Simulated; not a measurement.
**ScF3: relaxation of cell and atoms with revPBE+D4**

Crystal: ScF3.

```xyz
4
Lattice="4.0125 0.0000 0.0000 0.0000 4.0125 0.0000 0.0000 0.0000 4.0125" Properties=species:S:1:pos:R:3 pbc="T T T"
Sc    0.0000    0.0000    0.0000
F     0.0000    0.0000    2.0062
F     0.0000    2.0062    0.0000
F     2.0062    0.0000    0.0000
```

```yaml
Program: an electronic-structure code
Task: relaxation of cell and atoms
Functional: revPBE
Dispersion: D4
Potentials_or_basis: built-in PAW
Cutoff: "420 eV (not typed: the program's choice for these potentials)"
k_mesh: 7 × 7 × 7
Occupations: fermi-dirac, width 0.05 eV
Spin: no spin polarisation
```

```yaml
Relaxed_volume: 16.78 Å³/atom
Relaxed_cell: a = 4.064 Å, b = 4.064 Å, c = 4.064 Å, α = 90.00°, β = 90.00°, γ = 90.00°
Space_group_after_relaxing_to_0.05_Å: Pm-3m (No. 221)
Energy_gained_by_relaxing: 7.0 meV/atom
Ionic_steps: 6
Pressure_after_relaxing: 0.0 GPa
Band_gap_on_the_k_mesh: 6.21 eV, indirect (least direct gap 6.70 eV)
```

Step by step:
| step | energy change (eV) | largest force (eV/Å) | volume (Å³) |
| --- | --- | --- | --- |
| 1 | 0.0000 | 0.0000 | 64.60 |
| 2 | -0.0188 | 0.0000 | 66.21 |
| 3 | -0.0192 | 0.0000 | 66.89 |
| 4 | -0.0280 | 0.0000 | 66.89 |
| 5 | -0.0276 | 0.0000 | 67.11 |
| 6 | -0.0281 | 0.0000 | 67.11 |

Final structure:
```xyz
4
Lattice="4.0637 0.0000 0.0000 0.0000 4.0637 0.0000 0.0000 0.0000 4.0637" Properties=species:S:1:pos:R:3 pbc="T T T"
Sc    0.0000    0.0000    0.0000
F     0.0000    0.0000    2.0319
F     0.0000    2.0319    0.0000
F     2.0319    0.0000    0.0000
```

Levels at points of the mesh, in eV from the valence-band top:
```csv
k point,band 12,band 13,band 14,band 15,band 16,band 17,band 18,band 19,band 20
"(0.00, 0.00, 0.00)",-0.51,-0.51,-0.48,-0.48,-0.48,6.21,6.21,6.21,7.64
```

Wall time 6.9 s on 2 threads of Arm Neoverse V1 (shared host), peak memory 0.34 GiB.

Caveat: odd divisions of the mesh miss points on the zone boundary, where band edges often lie, so the gap on the mesh can be too wide; the plane-wave basis is chosen anew once the cell has moved, so the energies of steps on either side of that aren't comparable; the pressure holds a Pulay correction of +0.5 GPa for the finite cutoff; the PAW data sets come from PBE, with cores solved anew for the run's functional, which leaves a small shift of forces and pressure. A k mesh can miss the band edges.
